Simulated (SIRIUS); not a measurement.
# Ce under changes of volume

One of the cells (34.371 Å³/atom); the others are scaled copies at fixed shape and fractional positions:

```
Ce
1.0
     0.00000    2.58060    2.58060
     2.58060    0.00000    2.58060
     2.58060    2.58060    0.00000
Ce
1
Cartesian
  0.0000 0.0000 0.0000
```

```yaml
Program: SIRIUS 7.12.0
Functional: AM05
Potentials_or_basis: all-electron FP-LAPW
Cutoff: 168 eV
Basis: apw+lo standard
k_mesh: 9 × 9 × 9
Occupations: fermi-dirac, width 0.05 eV
Spin: collinear spin, ferromagnetic start
Starting_moments: "[1.0] μB"
```

| volume (Å³/atom) | energy over the lowest point (meV/atom) | moment (μB per cell) |
| --- | --- | --- |
| 32.309 | 0.00 | 0.00 |
| 32.996 | 32.39 | 0.38 |
| 33.684 | 64.78 | 0.67 |
| 34.371 | 96.49 | 0.81 |
| 35.058 | 127.78 | 0.91 |
| 35.746 | 159.45 | 1.00 |
| 36.433 | ? | ? |

Question: What does the run at 36.433 Å³/atom give?

Answer: Energy over the lowest point 190.95 meV/atom; moment 1.08 μB per cell.

Worked out: A Birch-Murnaghan fit of order 3 (a polynomial in V^(-2/3)) to the other rows has no minimum within the range. It gives 190.79 meV/atom at 36.433 Å³/atom, against the run's 190.95. A parabola through the other rows of the moment, of slope -0.122 μB per Å³/atom there, extrapolates to 0.93 μB, against the run's 1.08.

Energies are extrapolated to zero smearing.

Caveats: the magnetic or orbital state may not be the lowest.

Timing: 7 timed runs behind this (AM05 equation of state) took 92 s to 3.3 min of wall time each (median 98 s), on one thread of Arm Neoverse V1. The hosts were shared with other jobs, which can slow a run.
